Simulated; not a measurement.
Runs of the program on PbO (Litharge). The structure is tetragonal, space group P4/nmm (No. 129). The conventional cell has a = 3.990 Å, b = 3.990 Å, c = 5.010 Å, α = 90.00°, β = 90.00°, γ = 90.00°. Around Pb (site symmetry 4mm) lie 4 O at 2.33 Å. Around O (site symmetry -4m2) lie 4 Pb at 2.33 Å.

| task | level | cutoff (eV) | points for each segment of the path | gap on the mesh (eV) | pressure (GPa) | V0 of scaled cells (Å³/atom) | B0 (GPa) | largest force (eV/Å) |
| --- | --- | --- | --- | --- | --- | --- | --- | --- |
| equation of state | LDA | 420 | - | - | - | 19.10 | (b) | - |
| band structure | r2SCAN | 500 | 14 | 1.71 | -0.3 | - | - | 0.39 |
| equation of state | r2SCAN | 500 | - | - | - | 19.87 | (a) | - |
| band structure | LDA | 420 | 14 | 1.39 | -3.6 | - | - | (c) |

Alike in all rows: potentials or basis built-in PAW; no spin polarisation; cell as given; k mesh 7 × 7 × 6; smearing fermi-dirac 0.05 eV.

Question: Estimate the missing entries.

Answer: (a) 86; (b) 92; (c) 0.60.

Caveats: the cell was scaled at fixed shape and fractional positions, which overstates the stiffness of a crystal with free parameters, most of all of layers and chains (some runs); the k mesh misses the band edges, so the gap on the mesh is wider than the one along the path (some runs); spin-orbit coupling is left out, which as a rule narrows the gap of such compounds by several tenths of an eV (some runs); the PAW data sets come from PBE, with cores solved anew for the run's functional, which leaves a small shift of forces and pressure (some runs); the PAW data sets were made with another functional, which shifts forces and pressure a little (some runs).

A k mesh can miss the band edges, and the runs leave out spin-orbit coupling on Pb.

Runs at the PBE level aren't shown here.

Wall time of the runs with 4 atoms in the input: LDA band structure, 5.7 s; r2SCAN band structure, 8 s; LDA equation of state, 11 s; r2SCAN equation of state, 25 s. They ran on 2 threads of Intel Xeon Platinum 8488C (Sapphire Rapids). The times give a sense of scale, and aren't a controlled comparison. The hosts were shared, and the program was a development build.
